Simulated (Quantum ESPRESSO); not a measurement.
The system is MnAu.

```
CELL_PARAMETERS angstrom
3.20776 0.00000 0.00000
0.00000 3.20776 0.00000
0.00000 0.00000 3.20776
ATOMIC_POSITIONS crystal
Au 0.00000 0.00000 0.00000
Mn 0.50000 0.50000 0.50000
```

The cell comes from a database or a generator and needn't be the stable form of this composition.

Base run:

| Property | Result |
| --- | --- |
| Program | Quantum ESPRESSO 7.5 |
| Functional | PBEsol |
| Potentials or basis | GBRV 1.5 PBEsol |
| Cutoff | 612 eV |
| Density cutoff | 4898 eV |
| k mesh | 8 × 8 × 8 |
| Occupations | fermi-dirac, width 0.05 eV |
| Spin | collinear spin, ferromagnetic start |
| Starting moments | [0.0, 4.0] μB |
| Hubbard terms | Au d U = 2 eV, Mn d U = 2 eV |

Its results: band gap on the k mesh none (metal or under the smearing width); pressure 1.0 GPa; net moment 4.45 μB per cell; site moments Au +0.06; Mn +4.25 μB.

Q: The run is repeated on the same cell with these changes: hubbard terms from Au d U = 2 eV, Mn d U = 2 eV to Au d U = 3 eV, Mn d U = 3 eV. What comes out?

A: Band gap on the k mesh none (metal or under the smearing width); pressure 4.2 GPa; net moment 4.56 μB per cell; site moments Au +0.05; Mn +4.37 μB.

Caveats: the U is typed as a test and isn't derived for this compound.

Not every run made on this cell is shown here.

Of two timed runs behind this (PBEsol+U single point; inputs of 2 atoms), the shorter took 11 s of wall time and the longer 15 s, on 2 MPI ranks of AMD EPYC 9R45 (Zen 5). The hosts were shared with other jobs.
